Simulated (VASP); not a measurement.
**CdGa2Se4 in VASP: convergence with PREC**

Input of the first run (PREC Low); the others differ in this setting and in those tied to it:

INCAR

```
SYSTEM = CdGa2Se4
PREC = Low
ENCUT = 520
EDIFF = 1E-6
ISMEAR = 0
SIGMA = 0.02
LREAL = .False.
LASPH = .True.
NELM = 80
ALGO = Normal
ISIF = 2
LWAVE = .False.
LCHARG = .False.
GGA = PE
NBANDS = 40
```

KPOINTS

```
regular mesh
0
Gamma
  5 5 5
  0 0 0
```

Contents of POSCAR:

```
CdGa2Se4
1.0
   -2.8715000000      2.8715000000      5.3650000000
    2.8715000000     -2.8715000000      5.3650000000
    2.8715000000      2.8715000000     -5.3650000000
Cd Se Ga
1 4 2
Direct
    0.0023650000     -0.0004350000      0.0001990000
    0.1200080000      0.6097900000      0.9880870000
    0.8711420000      0.8808420000      0.4911580000
    0.6203610000      0.1298990000      0.0076170000
    0.3902670000      0.3828860000      0.5118060000
    0.5017650000      0.5015690000      0.0027700000
    0.7468090000      0.2469380000      0.4971720000
```

Potentials or basis: VASP PAW PBE potentials, release 64 (Cd, Se, Ga_d).

The run is started by

```bash
$ cat potpaw_PBE.64/Cd/POTCAR potpaw_PBE.64/Se/POTCAR potpaw_PBE.64/Ga_d/POTCAR > POTCAR
$ mpirun -np 1 vasp_std > vasp.out
```

The cell isn't the ideal one: atoms moved at random, drawn with an rms of 0.02 Å.

Hardware: 1 thread of Intel(R) Xeon(R) Platinum 8488C (Sapphire Rapids), with other jobs on the host.

The values tried are Low, Medium, Single, Normal, High, Accurate, loosest first. From which on does the energy stay within 1 meV/atom of the tightest run that finished?

From Medium on.

```csv
PREC,"energy less the tightest run, at zero smearing (meV/atom)",SCF cycles,CPU time (s),peak memory (GiB)
Low,-2.09,15,230,0.44
Medium,-0.43,15,310,0.45
Single,-0.31,15,420,0.47
Normal,-0.02,15,240,0.53
High,-0.07,15,390,0.47
Accurate,0.00,15,450,0.59
```

The tightest run that finished is the yardstick and may itself not be fully converged.
